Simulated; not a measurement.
Crystal: Ag.

```
CELL_PARAMETERS angstrom
0.00000 2.04275 2.04275
2.04275 0.00000 2.04275
2.04275 2.04275 0.00000
ATOMIC_POSITIONS crystal
Ag 0.00000 0.00000 0.00000
```

Program: an electronic-structure code. Alike in all runs: cell as given.

Problem. Order these runs on this cell by their pressure, lowest first.
A. level PBE; potentials or basis all-electron LAPW, scalar-relativistic; spin off; k mesh 8 × 8 × 8; cutoff (eV) 223; smearing fermi-dirac 0.02 eV; basis error allowed 0.002 eV/atom
B. level r2SCAN; potentials or basis all-electron LAPW, scalar-relativistic; spin off; k mesh 11 × 11 × 11; cutoff (eV) 240; smearing fermi-dirac 0.05 eV; basis error allowed 0.001 eV/atom
C. level RPBE-LYP; potentials or basis all-electron LAPW, scalar-relativistic; spin non-collinear, ferromagnetic start; k mesh 8 × 8 × 8; cutoff (eV) 223; smearing gaussian 0.025 eV; basis error allowed 0.002 eV/atom
D. level PBEsol; potentials or basis all-electron LAPW, scalar-relativistic; spin off; k mesh 11 × 11 × 11; cutoff (eV) 240; smearing fermi-dirac 0.05 eV; basis error allowed 0.001 eV/atom
E. level LDA; potentials or basis all-electron LAPW, relativistic spinors; spin SOC, no magnetisation; k mesh 8 × 8 × 8; cutoff (eV) 240; smearing methfessel-paxton 0.1 eV; basis error allowed 0.001 eV/atom

Solution. E (-6.9 GPa), D (-2.9 GPa), B (1.2 GPa), A (5.3 GPa), C (17.1 GPa).

Caveats: the k mesh is thin for a metal, which can move the energy by tens of meV per atom (some runs); so large a pressure means that the cell lies far from this level's equilibrium, or that cutoff or potentials fall short (some runs).

Not every run made on this cell is shown here.

Timing: 5 timed runs behind this took 2.3 to 44 s of wall time each (median 6.3 s), on one thread of various AMD EPYC, Arm Neoverse and Intel Xeon processors. For example: PBE single point, 2.3 s; PBEsol band structure, 4.8 s; r2SCAN band structure, 6.3 s; LDA single point with spin-orbit coupling, 17 s. The times give a sense of scale, and aren't a controlled comparison. The hosts were shared with other jobs. The program was a development build.
